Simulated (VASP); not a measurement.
# BP (F-43m) in VASP: further runs

The runs below take BP through single point, with r2SCAN.

All numbers are computed with VASP 6.6.1; they aren't measurements. Logs are shortened: lines on timing, memory, paths and dates and some standing lists are left out, and cuts for length are marked.

**1. Starting point**

The structure is cubic, space group F-43m (No. 216). Conventional cell: a = 4.538 Å, b = 4.538 Å, c = 4.538 Å, α = 90.00°, β = 90.00°, γ = 90.00°. P (site symmetry -43m) is surrounded by 4 B at 1.97 Å. Around B (site symmetry -43m) lie 4 P at 1.97 Å.

**2. Single point, r2SCAN**

INCAR reads:

```
SYSTEM = BP
PREC = Low
ENCUT = 520
EDIFF = 1E-7
ISMEAR = 0
SIGMA = 0.05
LREAL = .FALSE.
LASPH = .TRUE.
NELM = 100
ALGO = Normal
ISIF = 2
LWAVE = .FALSE.
LCHARG = .FALSE.
METAGGA = R2SCAN
LMIXTAU = .TRUE.
ADDGRID = .FALSE.
```

KPOINTS reads:

```
regular mesh
0
G
  10 10 10
  0 0 0
```

POSCAR reads:

```
BP
1.0
    0.0000000000      2.2690000000      2.2690000000
    2.2690000000      0.0000000000      2.2690000000
    2.2690000000      2.2690000000      0.0000000000
P B
1 1
Direct
    0.7500000000      0.7500000000      0.7500000000
    0.0000000000      0.0000000000      0.0000000000
```

Potentials or basis: VASP PAW PBE potentials, release 64 (P, B).

Run with:

```console
> cat potpaw_PBE.64/P/POTCAR potpaw_PBE.64/B/POTCAR > POTCAR
> mpirun -np 1 vasp_std > vasp.out
```

OUTCAR:

```text
SYSTEM = BP
   PREC = Low
   ENCUT = 520
   EDIFF = 1E-7
   ISMEAR = 0
   LREAL = .FALSE.
   LASPH = .TRUE.
   NELM = 100
   ISIF = 2
   METAGGA = R2SCAN

 Found     47 irreducible k-points:

 Following reciprocal coordinates:
            Coordinates               Weight
  0.000000  0.000000  0.000000      1.000000
  0.100000  0.000000  0.000000      8.000000
  0.200000  0.000000  0.000000      8.000000
  0.300000  0.000000  0.000000      8.000000
  0.400000  0.000000  0.000000      8.000000
  0.500000  0.000000  0.000000      4.000000
   k-points           NKPTS =     47   k-points in BZ     NKDIM =     47   number of bands    NBANDS=      8
   number of dos      NEDOS =    301   number of ions     NIONS =      2
   total plane-waves  NPLWV =   5832
   dimension x,y,z NGX =    18 NGY =   18 NGZ =   18
   dimension x,y,z NGXF=    18 NGYF=   18 NGZF=   18
   ions per type =               1   1
   NGX,Y,Z   is equivalent  to a cutoff of   9.33,  9.33,  9.33 a.u.
   NGXF,Y,Z  is equivalent  to a cutoff of   9.33,  9.33,  9.33 a.u.
 SYSTEM =  BP
   PREC   = low       normal or accurate (medium, high low for compatibility)
   ISTART =      0    job   : 0-new  1-cont  2-samecut
   ICHARG =      2    charge: 1-file 2-atom 10-const
   ISPIN  =      1    spin polarized calculation?
   LNONCOLLINEAR =      F non collinear calculations
   LSORBIT =      F    spin-orbit coupling
   LASPH  =      T    aspherical Exc in radial PAW
   ENCUT  =  520.0 eV  38.22 Ry    6.18 a.u.   5.97  5.97  5.97*2*pi/ulx,y,z
   NELM   =    100;   NELMIN=  2; NELMDL= -5     # of ELM steps
   EDIFF  = 0.1E-06   stopping-criterion for ELM
   LREAL  =      F    real-space projection
   EDIFFG = 0.1E-05   stopping-criterion for IOM
   NSW    =      0    number of steps for IOM
   IBRION =     -1    ionic relax: 0-MD 1-quasi-New 2-CG
   NFREE  =      0    steps in history (QN), initial steepest desc. (CG)
   ISIF   =      2    stress and relaxation
   ISYM   =      2    0-nonsym 1-usesym 2-fastsym
   POTIM  = 0.5000    time-step for ionic-motion
   TEBEG  =    0.0;   TEEND  =   0.0 temperature during run
   PSTRESS=    0.0 pullay stress
   NELECT =       8.0000    total number of electrons
   NUPDOWN=      -1.0000    fix difference up-down
   EMIN   =  10.00;   EMAX   =-10.00  energy-range for DOS
   EFERMI =   0.00;   METHOD = LEGACY
   ISMEAR =     0;   SIGMA  =   0.05  broadening in eV -4-tet -1-fermi 0-gaus
   EFERMI_NEDOS =   21; number of points for ismear=-14 and -15
   IALGO  =     38    algorithm
   IMIX   =      4    mixing-type and parameters
     AMIX     =   0.40;   BMIX     =  1.00
     AMIX_MAG =   1.60;   BMIX_MAG =  1.00
  volume/ion in A,a.u.               =      11.68        78.83
  Fermi-wavevector in a.u.,A,eV,Ry     =   1.145320  2.164342 17.847562  1.311759
  Thomas-Fermi vector in A             =   2.282009
   LORBIT       =      0    0 simple, 1 ext, 2 COOP (PROOUT), +10 PAW based schemes
   METAGGA = R2SCAN    functional components
   LHFCALC =     F    Hartree Fock is set to
   AEXX    =    0.0000 exact exchange contribution
   IVDW    =     0    specifies the selected vdW correction
   LEPSILON=     F    determine dielectric tensor
   LRPA    =     F    only Hartree local field effects (RPA)
 non-spin polarized calculation
 Gauss-broadening in eV      SIGMA  =   0.05
  energy-cutoff  :      520.00
  volume of cell :       23.36
 maximum number of plane-waves:       639
   NGX = 11   NGY = 11   NGZ = 11

 number of electron       7.9999951 magnetization

 Free energy of the ion-electron system (eV)
  ---------------------------------------------------
  ext. energy  EPLUGINS =         0.00000000
  ---------------------------------------------------
  free energy    TOTEN  =       -17.31037849 eV

  energy without entropy =      -17.31037849  energy(sigma->0) =      -17.31037849

 E-fermi :   7.6202     XC(G=0): -11.5003

 val. band max:        7.3905487653   @ k =   0.0000   0.0000   0.0000
 cond. band min:       8.8355432969   @ k =   0.4000   0.4000   0.0000
 fundamental gap:      1.4449945316
 Fermi energy:         7.6201808056

 k-point     1 :       0.0000    0.0000    0.0000
  band No.  band energies     occupation
      1      -8.8691      2.00000
      2       7.3905      2.00000
      3       7.3905      2.00000
      4       7.3905      2.00000
      5      11.0286      0.00000
      6      11.0286      0.00000
      7      11.0287      0.00000
      8      15.4005      0.00000

 k-point     2 :       0.1000    0.0000    0.0000
  band No.  band energies     occupation
      1      -8.6797      2.00000
      2       6.0199      2.00000
      3       7.0786      2.00000
      4       7.0787      2.00000
      5      11.4628      0.00000
      6      11.4629      0.00000
      7      11.5192      0.00000
      8      15.9418      0.00000

 k-point     3 :       0.2000    0.0000    0.0000
  band No.  band energies     occupation
      1      -8.1189      2.00000
      2       3.5560      2.00000
      3       6.4859      2.00000
      4       6.4859      2.00000
      5      11.7687      0.00000
      6      12.2295      0.00000
      7      12.2296      0.00000
      8      17.1908      0.00000

 k-point     4 :       0.3000    0.0000    0.0000
  band No.  band energies     occupation
      1      -7.2182      2.00000
      2       1.0749      2.00000
      3       5.9664      2.00000
      4       5.9665      2.00000
      5      11.6882      0.00000
      6      12.5769      0.00000
      7      12.5770      0.00000
      8      18.1726      0.00000

 k-point     5 :       0.4000    0.0000    0.0000
  band No.  band energies     occupation
      1      -6.0968      2.00000
      2      -1.0491      2.00000
      3       5.6366      2.00000
      4       5.6367      2.00000
      5      11.5733      0.00000
      6      12.4995      0.00000
      7      12.4996      0.00000
      8      18.3555      0.00000

 k-point     6 :       0.5000    0.0000    0.0000
  band No.  band energies     occupation
      1      -5.3769      2.00000
      2      -2.1104      2.00000
      3       5.5251      2.00000
      4       5.5252      2.00000
      5      11.5276      0.00000
      6      12.4185      0.00000
      7      12.4185      0.00000
      8      18.3083      0.00000

 [... further k-points ...]

------------------------ aborting loop because EDIFF is reached ----------------------------------------

  FORCE on cell =-STRESS in cart. coord.  units (eV):
  Direction    XX          YY          ZZ          XY          YZ          ZX
  --------------------------------------------------------------------------------------
  -------------------------------------------------------------------------------------
  Total       -0.1049304     -0.1049304     -0.1049304      0.0000000      0.0000000     -0.0000000
  in kB       -7.1957916     -7.1957916     -7.1957916      0.0000000      0.0000000     -0.0000000
  external PRESSURE =      -7.1957916 kB  Pullay stress =       0.0000000 kB

 VOLUME and BASIS-vectors are now :
 -----------------------------------------------------------------------------
  energy-cutoff  :      520.00
  volume of cell :       23.36
      direct lattice vectors                 reciprocal lattice vectors
     0.000000000  2.269000000  2.269000000    -0.220361393  0.220361393  0.220361393
     2.269000000  0.000000000  2.269000000     0.220361393 -0.220361393  0.220361393
     2.269000000  2.269000000  0.000000000     0.220361393  0.220361393 -0.220361393

 POSITION                                       TOTAL-FORCE (eV/Angst)
 -----------------------------------------------------------------------------------
      3.40350      3.40350      3.40350         0.000000      0.000000      0.000000
      0.00000      0.00000      0.00000        -0.000000     -0.000000     -0.000000
 -----------------------------------------------------------------------------------
    total drift:                               -0.000100     -0.000100     -0.000116

  FREE ENERGIE OF THE ION-ELECTRON SYSTEM (eV)
  ---------------------------------------------------
  free  energy   TOTEN  =       -17.3103784923 eV

  energy  without entropy=      -17.3103784923  energy(sigma->0) =      -17.31037849
```

It took 14 s on 1 thread of Intel Xeon 6975P-C (Granite Rapids), shared host; peak memory 0.1 GiB.

These settings aren't checked as converged: the numbers below hold their error.

What came out:

```
Free energy            : -17.3104 eV
Pressure               : -0.7 GPa
Band gap on the k mesh : 1.44 eV, indirect (least direct gap 3.64 eV)
```

Caveat: the PAW data sets were made with another functional, which shifts forces and pressure a little.

**3. Single point, r2SCAN**

INCAR is that of step 2.

KPOINTS is that of step 2.

POSCAR reads:

```
BP
1.0
    0.0000000000      2.2690000000      2.2690000000
    2.2690000000      0.0000000000      2.2690000000
    2.2690000000      2.2690000000      0.0000000000
P B
1 1
Direct
    0.7505190000      0.7644060000      0.7695830000
   -0.0083380000     -0.0190460000     -0.0237920000
```

Potentials or basis: VASP PAW PBE potentials, release 64 (P, B).

Run with:

```console
> cat potpaw_PBE.64/P/POTCAR potpaw_PBE.64/B/POTCAR > POTCAR
> mpirun -np 1 vasp_std > vasp.out
```

It took 1.8 min on 1 thread of Intel Xeon 6975P-C (Granite Rapids), shared host; peak memory 0.19 GiB.

The run converged, but some of its settings lie outside the range that counts as converged, so its numbers aren't taken as properties of the crystal.

Results:

```yaml
Free_energy: -16.6655 eV
Pressure: 5.7 GPa
Largest_force: 6.181 eV/Å
Band_gap_on_the_k_mesh: none (metal or under the smearing width)
```

Caveat: the PAW data sets were made with another functional, which shifts forces and pressure a little.

**4. The reference run**

An earlier run on the cell as given: functional PBEsol; potentials or basis VASP PAW PBE potentials, release 64 (P, B); cutoff 520 eV; k mesh 10 × 10 × 10; occupations fermi-dirac, width 0.05 eV; no spin polarisation.

- Pressure: -1.9 GPa
- Band gap on the k mesh: 1.13 eV, indirect (least direct gap 3.36 eV)
